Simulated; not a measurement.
# Sensitivity of the gradients in LiPb to the input

Cell: an entry of the Crystallography Open Database (COD), whose atoms a relaxation with PBE at fixed cell left in place.

```xyz
2
Lattice="2.4935 1.4396 2.0627 -2.4935 1.4396 2.0627 0.0000 -2.8792 2.0627" Properties=species:S:1:pos:R:3 pbc="T T T"
Li    0.0000    0.0000    3.0940
Pb    0.0000    0.0000    0.0000
```

Atoms are numbered from 1 in the order listed; like atoms form one site, named after its first atom.

Reference run. Computed with an electronic-structure code: DFT, PBE, plane waves and PAW, scalar-relativistic, 420 eV cutoff, Γ-centred 8×8×8 k-points, Fermi–Dirac smearing 0.05 eV.

(1) The input is changed as follows: `hamiltonian.dispersion`: not typed → d3bj; `kpoints.mp_grid.grid`: [8, 8, 8] → [6, 6, 6]. What happens to V_zz (10²¹ V/m²) and η?

## Answers

(1) 

```
site  atom  V_zz reference  η reference  V_zz changed  η changed
  Pb     2            1.49         0.00          0.82       0.00
```

The largest change of V_zz is on Pb, from 1.49 to 0.82. Sites with |V_zz| of 0.02 or less aren't listed. The dispersion term itself leaves the density as it is. In the changed run the k-mesh is coarser than the standard one, so its values aren't converged ones.

On the reference run: The run finds no gap above 0.1 eV (a metal, or nearly one), so the gradients can move by 10 % or more with the k-mesh. Spin–orbit coupling is left out, which by the program's warning shifts gradients at and beside heavy atoms such as Pb by some per cent, and by up to a factor of two.

Timing: of two timed runs behind this (inputs of 2 atoms), the shorter needed 3.2 s of wall time and the longer 4.8 s, on one thread of Arm Neoverse V1. Launch command: `dft run input.yaml --threads 1 --pin off --max-ram 2560MiB --backend cpu --events-out ev --progress --plain --runs-dir out`. The hosts were shared, so the times are rough. The program was a development build.
